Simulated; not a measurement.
# Calculated electric field gradients for YbH4N2

The cell is a Materials Project structure (computed, not necessarily an observed phase), taken as it stands.

Space group I4_1/amd:1 (No. 141); a = 5.1130, c = 10.1365 Å.

| site | Wyckoff | site symmetry | x | y | z |
| --- | --- | --- | --- | --- | --- |
| Yb | 4a | -4m2 | 0.0000 | 0.5000 | 0.2500 |
| H | 16h | .m. | 0.0000 | 0.3427 | 0.5534 |
| N | 8e | 2mm. | 0.0000 | 0.5000 | 0.4904 |

One atom of each set is listed; the run and its k-mesh use a cell of 14 atoms with edges of 6.23, 6.23, 6.23 Å.

Computed with an electronic-structure code: DFT, r2SCAN, plane waves and PAW (field gradients read without the response of the frozen cores, which leaves them typically 4 to 6 % off), scalar-relativistic, 500 eV cutoff, Γ-centred 9×9×9 k-points, Fermi–Dirac smearing 0.05 eV.

Conventions: |V_zz| ≥ |V_yy| ≥ |V_xx|, η = (V_xx − V_yy)/V_zz, C_Q = eQV_zz/h. ν_Q = 3|C_Q|/[2I(2I − 1)].

Yb-173: I = 5/2, Q = 2800 mb; ²H: I = 1, Q = 2.858 mb; ¹⁴N: I = 1, Q = 20.44 mb. Q values from Pyykkö, Mol. Phys. 116, 1328 (2018).

| site | atoms | first shell | C_Q (MHz) | η | ν_Q (MHz) |
| --- | --- | --- | --- | --- | --- |
| Yb | 2 | 6 N at 2.44–2.56 Å | -763 | 0.00 | 114 |
| H | 8 | 1 N at 1.03 Å | 0.253 | 0.09 | 0.379 |
| N | 4 | 2 H at 1.03 Å, angle 103°; also 3 Yb at 2.44–2.56 Å | -3.61 | 0.85 | 5.41 |

An axis of threefold or higher order runs through Yb, so V_zz lies along it and η is zero. At H V_zz points along its bond to N (within 1°).

With no gap above 0.1 eV, as in a metal, the gradients converge slowly in k; expect changes of a tenth or more on a denser mesh. Without spin–orbit coupling the gradients at and beside Yb can be off by some per cent, at some sites by more. Semilocal functionals can leave a metal where correlation in the d or f shell opens a gap in the real compound, and that would change the values at and beside Yb.

The run behind this (14 atoms in its input) took 61 s (wall time) on one thread of Intel Xeon 6975P-C (Granite Rapids), with a peak memory of 1.2 GiB. Launch command: `dft run input.yaml --threads 1 --pin off --max-ram 3072MiB --backend cpu --events-out ev --progress --plain --runs-dir out`. The host was shared with other jobs. The program was a development build.
